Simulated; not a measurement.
**Coordination and ¹⁷O quadrupole coupling in RbPO3**

Cell: a computed structure from the Materials Project (it need not be an observed phase).

Space group Pnma (No. 62); a = 4.5178, b = 6.0976, c = 12.7585 Å.

```csv
site,Wyckoff,site symmetry,x,y,z
Rb,4c,.m.,0.2280,0.7500,0.5954
P,4c,.m.,0.6775,0.2500,0.6751
O9,4c,.m.,0.3355,0.2500,0.7119
O13,8d,1,0.2653,0.5398,0.3800
```

One atom of each set is listed.

Computed with an electronic-structure code: DFT, r2SCAN, plane waves and PAW, scalar-relativistic, 500 eV cutoff, Γ-centred 5×4×2 k-points, Fermi–Dirac smearing 0.02 eV.

Q(¹⁷O) = -25.58 mb.

(1) Order the O environments from the weakest to the strongest quadrupole coupling.
A. O13: 1 P at 1.48 Å; also 3 Rb at 2.86–3.04 Å
B. O9: 2 P at 1.61 Å, angle 133°

Results:

(1) A (4.63 MHz, η = 0.15), B (8.21 MHz, η = 0.50).

At O13 V_zz points along its bond to P (within 1°). At O9 V_zz runs parallel to the line that joins its two neighbours (within 1°). Like point charges on the first shell alone (each adding as 1/d³) would give the same order.

The run behind this (20 atoms in its input) needed 95 s of wall time on one thread of Arm Neoverse V2. The command was `dft run input.yaml --threads 1 --pin off --max-ram 2560MiB --backend cpu --events-out ev --progress --plain --runs-dir out`. The host was shared, so the time is rough. The program was a development build.
